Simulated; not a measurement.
# F-43m: 4 crystals compared

All 4 crystals share space group F-43m (No. 216) and the same kinds of sites, 2 atoms in the primitive cell. They are database entries and needn't be the stable phases. The set is a selection: crystals with an unstable lattice, a very soft shear in a metal or doubtful stress slopes were left out. Cells are relaxed by PAW under the functional.

Quantity: elastic moduli (Hill averages, relaxed ions; θ_D from sound speeds over directions). Level: r²SCAN, all-electron LAPW, scalar-relativistic.

| crystal | cell (conventional) | k mesh | smearing (eV) |
| --- | --- | --- | --- |
| InP | a = 5.907 Å | 8×8×8 | none |
| BeS | a = 4.868 Å | 10×10×10 | none |
| CdSe | a = 6.134 Å | 8×8×8 | none |
| SiC | a = 4.356 Å | 10×10×10 | none |

Question: Rank them by C44, lowest first.
A. BeS
B. InP
C. SiC
D. CdSe

Answer: D (22.5 GPa), B (45.9 GPa), A (87.4 GPa), C (261 GPa).

All values:

```
crystal  B (GPa)  G (GPa)  C11 (GPa)  C44 (GPa)      ν  θ_D (K)
    InP     68.2     34.4       98.0       45.9  0.284      301
    BeS     97.6     70.2        165       87.4  0.210      732
   CdSe     51.6     15.3       63.1       22.5  0.365      180
    SiC      227      203        413        261  0.155     1182
```

Caveats: constants at zero field, no piezoelectric stiffening.

Timing: 4 timed runs behind this (r2SCAN elastic-constant; inputs of 2 atoms) took 2.3 to 10 min of wall time each, on one thread of Arm Neoverse V1 or Arm Neoverse V2. Launch command: `dft run input.yaml --threads 1 --pin off --max-ram 2560MiB --backend cpu --events-out ev --progress --plain --runs-dir out`. The hosts were shared, and the program was a development build.
